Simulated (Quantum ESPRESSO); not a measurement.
## GaHO2 under changes of volume

One of the cells (7.869 Å³/atom); the others are scaled copies at fixed shape and fractional positions:

```xyz
8
Lattice="2.9647 0.0000 0.0000 0.0000 4.3336 0.0000 0.0000 0.0000 4.9001" Properties=species:S:1:pos:R:3 pbc="T T T"
Ga    0.0000    3.3596    0.0061
Ga    1.4823    0.9740    2.4562
O     1.4823    0.0381    4.1663
O     0.0000    4.2954    1.7163
O     1.4823    2.1453    0.7009
O     0.0000    2.1883    3.1510
H     0.0000    3.0115    2.5419
H     1.4823    1.3220    0.0919
```

The cell comes from a database or a generator and needn't be the stable form of this composition.

```yaml
Program: Quantum ESPRESSO 7.5
Functional: PBE
Potentials_or_basis: SSSP 1.3 efficiency PBE
Cutoff: 952 eV
Density_cutoff: 7619 eV
k_mesh: 9 × 6 × 6
Occupations: fermi-dirac, width 0.05 eV
Spin: no spin polarisation
```

```csv
volume (Å³/atom),energy over the lowest point (meV/atom),pressure (GPa),gap on the mesh (eV),largest force (eV/Å)
7.397,54.01,23.1,4.10,0.911
7.554,33.38,17.3,3.86,0.679
7.712,?,?,?,?
7.869,7.86,7.4,3.41,0.253
8.027,1.94,3.2,3.19,0.096
8.184,0.00,-0.6,2.99,0.184
8.341,1.62,-4.0,2.80,0.351
```

Q: What does the run at 7.712 Å³/atom give?

A: Energy over the lowest point 18.17 meV/atom; pressure 12.1 GPa; gap on the mesh 3.63 eV; largest force 0.460 eV/Å.

Worked out: A Birch-Murnaghan fit of order 3 (a polynomial in V^(-2/3)) to the other rows has its minimum at 8.19 Å³/atom with B0 = V·E''(V) = 187 GPa and B' = 4.5 at fixed shape and positions, which overstates the stiffness. It gives 18.12 meV/atom at 7.712 Å³/atom, against the run's 18.17, and -dE/dV = 12.9 GPa, against 12.1. A straight line through the other rows of the gap, of slope -10.9 eV per unit of ln V (its deformation potential), gives 3.64 eV, against the run's 3.63.

Energies are extrapolated to zero smearing.

Spin-orbit coupling on Ga is left out.

Run times: 7 timed runs behind this (PBE single point; inputs of 8 atoms) took 1.8 to 2.2 min of wall time each (median 2.1 min), on 2 MPI ranks of Intel Xeon 6975P-C (Granite Rapids). Launch command: `OMP_NUM_THREADS=1 mpirun -n 2 pw.x -nk 2 -in pw.in > pw.out`. The hosts were shared, so the times are rough.
